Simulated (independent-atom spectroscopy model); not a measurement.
# TeMoS: calculated X-ray and electron spectroscopy data

Density 4.528 g/cm³ (from a DFT-relaxed cell); formula mass 256 g/mol; mass fractions Te 49.9 %, Mo 37.5 %, S 12.5 %.

**Photoelectron survey.** Peak areas are calculated for a homogeneous solid (computed cross sections, dipole angular factors, TPP-2M paths, tabulated binding energies of the elements, no chemical shifts). The TPP-2M gap parameter is set to 0, which shortens the paths if the solid is an insulator. At this photon energy non-dipole terms are ignored and TPP-2M is extrapolated. Listed are full shells bound by more than 14 eV, with kinetic energy above 150 eV and area above 1 % of the strongest (a doublet is listed only if both partners pass the cuts on binding and kinetic energy, and then whole if its stronger partner passes 1 %); Auger lines and the 2s levels of N, O and F are left out, and shallow levels are bands in real solids.

Conditions: photon energy 9251.7 eV, 54.7° between source and analyser.

```
binding energy (eV)  assignment  relative intensity
               35.5    Mo 4p3/2                 1.4
               37.6    Mo 4p1/2                0.82
               40.4    Te 4d5/2                 1.0
               41.9    Te 4d3/2                0.77
               63.2       Mo 4s                 1.9
              103.3       Te 4p                 8.0
              169.4       Te 4s                 4.4
              227.9    Mo 3d5/2                 1.3
              230.9        S 2s                 2.4
              231.1    Mo 3d3/2                0.95
              394.0    Mo 3p3/2                 9.7
              411.6    Mo 3p1/2                 5.5
              506.3       Mo 3s                10.6
              573.0    Te 3d5/2                 6.4
              583.4    Te 3d3/2                 4.7
              820.8    Te 3p3/2                25.0
              870.8    Te 3p1/2                14.5
             1006.0       Te 3s                19.1
             2472.0        S 1s                28.1
             2520.0    Mo 2p3/2                50.2
             2625.0    Mo 2p1/2                28.4
             2866.0       Mo 2s                45.1
             4341.0    Te 2p3/2               100.0
             4612.0    Te 2p1/2                56.2
             4939.0       Te 2s                53.6
```

**X-ray fluorescence.** Simulated primary fluorescence of a thick homogeneous sample (Sherman equation, xraylib cascade cross sections); no secondary enhancement or detector response. Only a fixed set of main lines is modelled (Kα, Kβ; from Sc Lℓ, Lη, Lα, Lβ1-4,6,15, Lγ1-3; from Gd Mα and Mβ, which are rough), and Siegbahn partners within 80 eV are merged at their weighted mean. Lines under 1 keV or 0.3 % are left out.

Conditions: 40 keV photons, incidence 90°, take-off 30° from the surface.

```
energy (keV)  assignment  relative intensity  depth (μm)
       3.768    Te Lα1,2                0.34         1.5
      17.374      Mo Kα2                18.1          33
      17.479      Mo Kα1                35.0          34
      19.601    Mo Kβ1,3                11.3          42
      19.965      Mo Kβ2                 1.8          44
      27.202      Te Kα2                52.8          41
      27.472      Te Kα1               100.0          42
      30.978    Te Kβ1,3                35.4          52
      31.704      Te Kβ2                 7.3          54
```

The depth is the 1/e sampling depth of each line in this geometry.
